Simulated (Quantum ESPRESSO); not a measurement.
# HgS (P3_221) in Quantum ESPRESSO: equation of state, part 2 of 2

Quantum ESPRESSO 7.5. The steps go on from the part before.

## 3. Single point, PBEsol, 22.61 Å³/atom

pw.in reads:

```
&CONTROL
  calculation = 'scf'
  prefix = 'pwscf'
  outdir = './tmp'
  pseudo_dir = './pseudo'
  tstress = .true.
  disk_io = 'nowf'
/
&SYSTEM
  ibrav = 0
  nat = 6
  ntyp = 2
  ecutwfc = 45
  ecutrho = 360
  nbnd = 37
  occupations = 'smearing'
  smearing = 'fd'
  degauss = 0.00367493
/
&ELECTRONS
  conv_thr = 1.2d-09
  electron_maxstep = 120
  mixing_beta = 0.5
/
ATOMIC_SPECIES
Hg   200.5920 hg_pbesol_v1.uspp.F.UPF
S     32.0600 s_pbesol_v1.4.uspp.F.UPF
CELL_PARAMETERS angstrom
   4.0889796192    0.0000000000    0.0000000000
  -2.0444898096    3.5411602258    0.0000000000
   0.0000000000    0.0000000000    9.3676599431
ATOMIC_POSITIONS crystal
Hg     0.2802000000    0.2802000000    0.0000000000
Hg     0.0000000000    0.7198000000    0.3333333333
Hg     0.7198000000    0.0000000000    0.6666666667
S      0.5111000000    0.5111000000    0.5000000000
S      0.0000000000    0.4889000000    0.8333333333
S      0.4889000000    0.0000000000    0.1666666667
K_POINTS automatic
8 8 3 0 0 0
```

Potentials or basis: GBRV 1.5 PBEsol.

Started as:

```
> OMP_NUM_THREADS=1 mpirun -n 2 pw.x -nk 2 -in pw.in > pw.out
```

pw.out:

```text
This program is part of the open-source Quantum ESPRESSO suite
     for quantum simulation of materials; please cite
[... 13 lines left out ...]
     --------------------
     sticks:   dense  smooth     PW     G-vecs:    dense   smooth      PW
     Sum        1483     745    211               105677    37407    5855

     Using Slab Decomposition

     bravais-lattice index     =            0
     lattice parameter (alat)  =       7.7271  a.u.
     unit-cell volume          =     915.3522 (a.u.)^3
     number of atoms/cell      =            6
     number of atomic types    =            2
     number of electrons       =        54.00
     number of Kohn-Sham states=           37
     kinetic-energy cutoff     =      45.0000  Ry
     charge density cutoff     =     360.0000  Ry
     scf convergence threshold =      1.2E-09
     mixing beta               =       0.5000
     number of iterations used =            8  plain     mixing
     Exchange-correlation= SLA  PW   PSX  PSC
                           (   1   4  10   8   0   0   0)

     celldm(1)=   7.727052  celldm(2)=   0.000000  celldm(3)=   0.000000
     celldm(4)=   0.000000  celldm(5)=   0.000000  celldm(6)=   0.000000

     crystal axes: (cart. coord. in units of alat)
               a(1) = (   1.000000   0.000000   0.000000 )
               a(2) = (  -0.500000   0.866025   0.000000 )
               a(3) = (   0.000000   0.000000   2.290953 )

     reciprocal axes: (cart. coord. in units 2 pi/alat)
               b(1) = (  1.000000  0.577350 -0.000000 )
               b(2) = (  0.000000  1.154701  0.000000 )
               b(3) = (  0.000000 -0.000000  0.436500 )

     PseudoPot. # 1 for Hg read from file:
     hg_pbesol_v1.uspp.F.UPF
     Pseudo is Ultrasoft + core correction, Zval = 12.0
     Generated by new atomic code, or converted to UPF format
     Using radial grid of  985 points,  6 beta functions with:
                l(1) =   0
                l(2) =   0
                l(3) =   1
                l(4) =   1
                l(5) =   2
                l(6) =   2
     Q(r) pseudized with  8 coefficients,  rinner =    2.000   2.000   2.000
                                                       2.000   2.000

     PseudoPot. # 2 for S  read from file:
[... 97 lines left out ...]
     c_bands:  1 eigenvalues not converged
     c_bands:  1 eigenvalues not converged
     ethr =  7.65E-06,  avg # of iterations =  8.7

     total energy              =    -394.66996923 Ry
     estimated scf accuracy    <       0.00046301 Ry

     iteration #  5     ecut=    45.00 Ry     beta= 0.50
     Davidson diagonalization with overlap
     ethr =  8.57E-07,  avg # of iterations =  4.5
[... 32 lines left out ...]
     iteration # 10     ecut=    45.00 Ry     beta= 0.50
     Davidson diagonalization with overlap
     ethr =  3.29E-12,  avg # of iterations =  2.2

     End of self-consistent calculation

          k = 0.0000 0.0000 0.0000 (  4639 PWs)   bands (ev):

    -6.0051  -4.9481  -4.9481   0.1036   0.1036   0.5878   0.6197   0.6197
     0.9811   1.1137   1.2139   1.2139   1.5172   1.5172   1.6339   1.6339
     1.6988   1.7124   3.3387   3.3387   5.6688   6.1278   6.1278   6.2695
     7.2920   7.6594   7.6594   9.1894  10.9653  10.9653  12.6144  12.6144
    13.1909  14.1967  14.1967  15.1847  16.0880
[... 51 lines left out ...]
    -5.4079  -5.1127  -4.5682  -0.3330   0.5166   0.6452   0.7824   0.9680
     0.9786   1.2559   1.2758   1.4059   1.5080   1.6674   1.6787   1.7291
     1.7816   2.0123   3.0850   3.4431   3.7842   4.4448   5.6714   5.7951
     6.4735   6.8673   7.0846   9.8398   9.9508  11.0345  11.5712  12.9211
    13.8211  14.1679  14.7383  14.9334  16.1636

          k = 0.0000-0.5774 0.0000 (  4690 PWs)   bands (ev):

    -5.3694  -4.8951  -4.6866   0.0595   0.1552   0.5856   0.7484   0.8618
     0.8804   1.2638   1.3743   1.5000   1.5691   1.6874   1.7064   1.7763
     1.7919   2.3746   3.0045   3.2416   3.5794   4.7780   5.0527   5.4656
     6.5117   6.8942   6.9621   9.3271  10.6428  10.7203  10.9096  13.1873
    13.9429  14.5073  14.6989  14.9052  15.6386

          k = 0.0000-0.5774 0.1455 (  4686 PWs)   bands (ev):

    -5.3101  -5.0617  -4.5685  -0.3096   0.4981   0.5933   0.7758   0.9805
     1.0279   1.2816   1.3227   1.4528   1.5717   1.7005   1.7218   1.7582
     1.7794   2.0117   2.8940   3.3274   3.9394   4.3975   5.4953   5.7391
     5.8708   6.7750   7.0326   9.8543  10.0332  10.8044  11.5451  12.6870
    13.3368  14.4422  14.9360  15.2602  16.2095
[... 99 lines left out ...]
    -5.3870  -5.1507  -4.5489  -0.3285   0.5210   0.6563   0.7322   0.9660
     1.0573   1.2573   1.2825   1.4378   1.5453   1.6110   1.6515   1.7408
     1.7700   1.8361   2.9981   3.5130   4.0797   4.7997   5.3837   5.6966
     6.1422   6.7521   7.1507  10.0806  10.5189  10.8281  11.5437  12.8420
    13.2479  14.3335  14.8070  15.0168  15.8369

          k =-0.1250 0.3608-0.1455 (  4662 PWs)   bands (ev):

    -5.4509  -5.1919  -4.5467  -0.3442   0.5268   0.6898   0.7831   0.9264
     1.0539   1.1453   1.2991   1.4009   1.4959   1.5854   1.6153   1.7186
     1.7701   1.8692   3.2240   3.5951   3.8781   4.9147   5.3910   5.9634
     6.3218   6.6717   7.1280  10.2453  10.8928  11.1494  11.7121  12.8304
    13.2313  13.7239  14.4898  14.9926  15.5916

          k =-0.1250 0.5052-0.1455 (  4667 PWs)   bands (ev):

    -5.2985  -5.0769  -4.5696  -0.3070   0.5213   0.6569   0.7829   0.9743
     1.0502   1.2258   1.3536   1.4350   1.5770   1.6434   1.6990   1.7542
     1.7923   1.9163   2.9955   3.4436   3.9033   4.6792   5.1674   5.5078
     5.8430   6.6769   6.9858  10.0341  10.4604  11.2828  11.5420  12.8320
    12.9538  14.0583  14.8011  15.4150  15.9151

     the Fermi energy is     8.4961 ev

!    total energy              =    -394.67007478 Ry
     estimated scf accuracy    <          1.2E-10 Ry
     smearing contrib. (-TS)   =      -0.00000000 Ry
     internal energy E=F+TS    =    -394.67007478 Ry

     The total energy is F=E-TS. E is the sum of the following terms:
     one-electron contribution =     -52.76132642 Ry
     hartree contribution      =      68.95153308 Ry
     xc contribution           =    -141.29539903 Ry
     ewald contribution        =    -269.56488241 Ry

     convergence has been achieved in  10 iterations

     Computing stress (Cartesian axis) and pressure

          total   stress  (Ry/bohr**3)                   (kbar)     P=       37.27
   0.00023366   0.00000000   0.00000000           34.37        0.00        0.00
  -0.00000000   0.00023366   0.00000000           -0.00       34.37        0.00
  -0.00000000  -0.00000000   0.00029271           -0.00       -0.00       43.06

=------------------------------------------------------------------------------=
   JOB DONE.
=------------------------------------------------------------------------------=
```

Wall time 57 s (2 MPI ranks of Intel Xeon Platinum 8488C (Sapphire Rapids), shared host); peak memory 0.58 GiB.

Results:

* Free energy: -5369.7599 eV
* Pressure: 3.7 GPa
* Band gap on the k mesh: 1.48 eV, indirect (least direct gap 1.53 eV)

Caveat: spin-orbit coupling is left out, which moves the levels of the heavy elements; an odd mesh through Γ misses points on the zone boundary, where band edges often lie.

## 4. Single point, PBEsol, 23.08 Å³/atom

Changes to pw.in since step 3:

```diff
@@ -28,5 +28,5 @@
 CELL_PARAMETERS angstrom
-   4.0889796192    0.0000000000    0.0000000000
-  -2.0444898096    3.5411602258    0.0000000000
-   0.0000000000    0.0000000000    9.3676599431
+   4.1171803698    0.0000000000    0.0000000000
+  -2.0585901849    3.5655827923    0.0000000000
+   0.0000000000    0.0000000000    9.4322665360
 ATOMIC_POSITIONS crystal
```

Started as:

```
> OMP_NUM_THREADS=1 mpirun -n 2 pw.x -nk 2 -in pw.in > pw.out
```

It took 62 s on 2 MPI ranks of Intel Xeon Platinum 8488C (Sapphire Rapids), shared host; peak memory 0.58 GiB.

The run converged. Its results:

- Free energy: -5369.8110 eV
- Pressure: 2.1 GPa
- Band gap on the k mesh: 1.42 eV, indirect (least direct gap 1.46 eV)

Caveat: spin-orbit coupling is left out, which moves the levels of the heavy elements; an odd mesh through Γ misses points on the zone boundary, where band edges often lie.

## 5. Single point, PBEsol, 23.55 Å³/atom

Changes to pw.in since step 4:

```diff
@@ -28,5 +28,5 @@
 CELL_PARAMETERS angstrom
-   4.1171803698    0.0000000000    0.0000000000
-  -2.0585901849    3.5655827923    0.0000000000
-   0.0000000000    0.0000000000    9.4322665360
+   4.1450000000    0.0000000000    0.0000000000
+  -2.0725000000    3.5896752987    0.0000000000
+   0.0000000000    0.0000000000    9.4960000000
 ATOMIC_POSITIONS crystal
```

Started as:

```
> OMP_NUM_THREADS=1 mpirun -n 2 pw.x -nk 2 -in pw.in > pw.out
```

It took 55 s on 2 MPI ranks of Intel Xeon Platinum 8488C (Sapphire Rapids), shared host; peak memory 0.6 GiB.

It converged, with:

```
Free energy            : -5369.8346 eV
Pressure               : 0.6 GPa
Band gap on the k mesh : 1.36 eV, indirect (least direct gap 1.40 eV)
```

Caveat: spin-orbit coupling is left out, which moves the levels of the heavy elements; an odd mesh through Γ misses points on the zone boundary, where band edges often lie.

## 6. Single point, PBEsol, 24.02 Å³/atom

Changes to pw.in since step 5:

```diff
@@ -28,5 +28,5 @@
 CELL_PARAMETERS angstrom
-   4.1450000000    0.0000000000    0.0000000000
-  -2.0725000000    3.5896752987    0.0000000000
-   0.0000000000    0.0000000000    9.4960000000
+   4.1724511311    0.0000000000    0.0000000000
+  -2.0862255656    3.6134486756    0.0000000000
+   0.0000000000    0.0000000000    9.5588892500
 ATOMIC_POSITIONS crystal
```

Potentials or basis: GBRV 1.5 PBEsol.

Started as:

```
> OMP_NUM_THREADS=1 mpirun -n 2 pw.x -nk 2 -in pw.in > pw.out
```

Wall time 55 s (2 MPI ranks of Intel Xeon Platinum 8488C (Sapphire Rapids), shared host); peak memory 0.62 GiB.

Results (log left out):

```
Free energy            : -5369.8338 eV
Pressure               : -0.7 GPa
Band gap on the k mesh : 1.31 eV, indirect (least direct gap 1.33 eV)
```

Caveat: spin-orbit coupling is left out, which moves the levels of the heavy elements; an odd mesh through Γ misses points on the zone boundary, where band edges often lie.

## 7. Single point, PBEsol, 24.49 Å³/atom

Changes to pw.in since step 6:

```diff
@@ -28,5 +28,5 @@
 CELL_PARAMETERS angstrom
-   4.1724511311    0.0000000000    0.0000000000
-  -2.0862255656    3.6134486756    0.0000000000
-   0.0000000000    0.0000000000    9.5588892500
+   4.1995457288    0.0000000000    0.0000000000
+  -2.0997728644    3.6369132855    0.0000000000
+   0.0000000000    0.0000000000    9.6209616987
 ATOMIC_POSITIONS crystal
```

Started as:

```
> OMP_NUM_THREADS=1 mpirun -n 2 pw.x -nk 2 -in pw.in > pw.out
```

Wall time 55 s (2 MPI ranks of Intel Xeon Platinum 8488C (Sapphire Rapids), shared host); peak memory 0.62 GiB.

It converged, with:

```yaml
Free_energy: -5369.8114 eV
Pressure: -1.8 GPa
Band_gap_on_the_k_mesh: 1.25 eV, indirect (least direct gap 1.28 eV)
```

Caveat: spin-orbit coupling is left out, which moves the levels of the heavy elements; an odd mesh through Γ misses points on the zone boundary, where band edges often lie.

## 8. Single point, PBEsol, 24.96 Å³/atom

Changes to pw.in since step 7:

```diff
@@ -28,5 +28,5 @@
 CELL_PARAMETERS angstrom
-   4.1995457288    0.0000000000    0.0000000000
-  -2.0997728644    3.6369132855    0.0000000000
-   0.0000000000    0.0000000000    9.6209616987
+   4.2262951489    0.0000000000    0.0000000000
+  -2.1131475745    3.6600789629    0.0000000000
+   0.0000000000    0.0000000000    9.6822433617
 ATOMIC_POSITIONS crystal
```

Started as:

```
> OMP_NUM_THREADS=1 mpirun -n 2 pw.x -nk 2 -in pw.in > pw.out
```

Wall time 60 s (2 MPI ranks of Intel Xeon Platinum 8488C (Sapphire Rapids), shared host); peak memory 0.64 GiB.

It converged, with:

```
Free energy            : -5369.7698 eV
Pressure               : -2.9 GPa
Band gap on the k mesh : 1.21 eV, indirect (least direct gap 1.22 eV)
```

Caveat: spin-orbit coupling is left out, which moves the levels of the heavy elements; an odd mesh through Γ misses points on the zone boundary, where band edges often lie.

## 9. Equation of state, PBEsol

Potentials or basis: GBRV 1.5 PBEsol.

This step only gathers the single runs of the series.

What came out:

```yaml
Equilibrium_volume: 23.77 Å³/atom
Bulk_modulus_at_fixed_shape_and_positions: 66 GPa
Pressure_derivative_of_the_bulk_modulus: 5.0
```

Energy against volume, from the lowest point:
```tsv
volume (Å³/atom)	energy (meV/atom)
22.136	26.11
22.607	12.44
23.078	3.93
23.549	0.00
24.020	0.13
24.491	3.86
24.962	10.79
```

Caveat: the cell was scaled at fixed shape and fractional positions, which overstates the stiffness of a crystal with free parameters, most of all of layers and chains. The run has no spin-orbit coupling, so splittings on Hg are missing.
